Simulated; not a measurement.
**F interstitial in BP**

All numbers below come from DFT PBE, scalar-relativistic, plane waves, PAW. Run with 420 eV cutoff, 2×2×2 k-mesh, shifted by half a step, Gaussian smearing of 0.01 eV, collinear spin in charge 0 alone.

Host crystal, relaxed:

```yaml
crystal:
  lattice:
    - [3.19974, 0.00000, 0.00000]
    - [-1.59987, 2.77106, 0.00000]
    - [0.00000, 0.00000, 5.30562]
  atoms:
    - { symbol: B, position: [0.66667, 0.33333, 0.50038] }
    - { symbol: B, position: [0.33333, 0.66667, 0.00038] }
    - { symbol: P, position: [0.66667, 0.33333, 0.87462] }
    - { symbol: P, position: [0.33333, 0.66667, 0.37462] }
```

Supercell of 48 atoms, rows in host cell vectors: 0 2 -1; 2 0 -1; -2 -2 -1. Atoms relax at the host's cell, keeping the symmetry that the supercell leaves at the site. The cell is small, so energies carry finite-size errors of tenths of an eV. The host's Kohn–Sham gap is 1.08 eV. Atoms are taken from and returned to the elements' standard states. Charged cells are corrected for image charges with the computed static dielectric tensor (mean 9.2) and aligned with the host's potential at far atoms (alignment terms reach 0.19 eV). No band-filling term is added, and the Fermi level counts from the host's valence band top.

Starting moments were lost in some runs.

Defect: F interstitial at (0.000, 0.000, 0.208) of the host cell.

**Question.** What is the formation energy of the neutral defect?

**Answer.** 1.63 eV.

**Question.** Does the neutral defect carry a moment, and how do its surroundings relax?

**Answer.** It adds no moment. The nearest neighbours before are 3 P at 2.05 Å, 3 B at 2.15 Å, 3 B at 2.41 Å; after relaxation the atoms near the site are 3 P at 2.10 Å, 3 B at 2.19 Å; the largest move is 0.06 Å.

**Question.** Charges 0, -1 were computed. Which is stable where in the gap?

**Answer.** Among the charges computed the stable one is -1 at the valence band top and stays so across the gap. In charge 0 the extra carrier would gain by moving to a band edge of the host, so it isn't bound in the gap. In charge 0 the cell has partly filled bands: a level of the defect may be part filled, the carrier may sit in the host's bands, or levels may cross between the k points, so transitions that involve it are doubtful. Other sites of the defect weren't tried. Levels between neighbouring charges: (0/-1) -0.23 eV.

Timing: 6 of the runs behind this (inputs of 2 to 49 atoms) needed 0.82 to 58 s of wall time each (median 5.8 s), on 1 to 8 threads of Arm Neoverse V1 or Intel Xeon Platinum 8259CL (Skylake/Cascade Lake), where recorded. For example: PBE single point (48 atoms), 6.1 s on 4 threads; PBE relaxation (2 runs, 49 atoms), 19 to 58 s each on 4 threads. Launch command of the longest: `dft run input.yaml --threads 4 --pin off --max-ram 10240MiB --backend cpu --events-out ev --progress --plain --runs-dir out`. The times give a sense of scale, and aren't a controlled comparison. Some machines were shared, so the times are rough. The program was a development build.
